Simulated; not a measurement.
## Structures of InSb: which is lowest?

Plane-wave DFT with scalar-relativistic PAW potentials, cutoff 420 eV, Γ-centred meshes chosen by cell and gap, Gaussian smearing with energies taken to zero width. Every cell was relaxed (cell and atoms) in a run of its own, within the symmetry of its start. Functional: PBE.

Relaxed structures (starts from databases or built by putting these elements on another compound's sites):
A. Imm2, 2 atoms in the computed cell, a = 5.582 Å, b = 6.123 Å, c = 3.305 Å; sites (symmetry × multiplicity) In mm2 × 2, Sb mm2 × 2; start: database
B. P4/mmm, 2 atoms in the computed cell, a = 3.091 Å, c = 6.234 Å; sites (symmetry × multiplicity) In 4/mmm × 1, Sb 4/mmm × 1; start: database
C. Cmcm, 4 atoms in the computed cell, a = 6.097 Å, b = 6.633 Å, c = 5.631 Å; sites (symmetry × multiplicity) In m2m × 4, Sb m2m × 4; start: database
D. F-43m, 2 atoms in the computed cell, a = 6.633 Å; sites (symmetry × multiplicity) In -43m × 4, Sb -43m × 4; start: database
E. P6_3mc, 4 atoms in the computed cell, a = 4.680 Å, c = 7.701 Å; sites (symmetry × multiplicity) In 3m. × 2, Sb 3m. × 2; start: database
F. Fm-3m, 2 atoms in the computed cell, a = 6.150 Å; sites (symmetry × multiplicity) In m-3m × 4, Sb m-3m × 4; start: database
G. P6_3/mmc, 4 atoms in the computed cell, a = 5.108 Å, c = 6.232 Å; sites (symmetry × multiplicity) In -6m2 × 2, Sb -6m2 × 2; start: built

**Question.** Rank them by energy. Could pressure change the order?

**Answer.**
| structure | group | E − E(lowest) (meV/atom) | V (Å³/atom) | gap on mesh (eV) |
| --- | --- | --- | --- | --- |
| D | F-43m | 0.0 | 36.48 | 0.00 |
| E | P6_3mc | 10.8 | 36.51 | 0.00 |
| A | Imm2 | 130 | 28.24 | 0.00 |
| C | Cmcm | 136 | 28.47 | 0.00 |
| F | Fm-3m | 146 | 29.08 | 0.00 |
| B | P4/mmm | 195 | 29.78 | 0.00 |
| G | P6_3/mmc | 206 | 35.20 | 0.00 |

D is lowest, 11 meV/atom under E. A is denser by 8.24 Å³/atom, so pressure favours it: ΔE/ΔV, with ΔE in eV and 1 eV/Å³ = 160.2 GPa, gives about 2.5 GPa for equal enthalpy if both cells were rigid, a rough figure since the two compress differently. Other structures may lie lower than all of these, and vibrations aren't counted.

Spin-orbit coupling is left out, which matters for the bands of heavy elements.

Cost: 5 of the runs behind this (PBE cell relaxation; inputs of 2 to 4 atoms) took 12 s to 2.7 min of wall time each (median 2.1 min), on 1 to 4 threads of various Arm Neoverse and Intel Xeon processors. Launch command of the longest: `dft run input.yaml --threads 1 --pin off --max-ram 2560MiB --backend cpu --events-out ev --progress --plain --runs-dir out`. The hosts were shared, so the times are rough. The program was a development build.
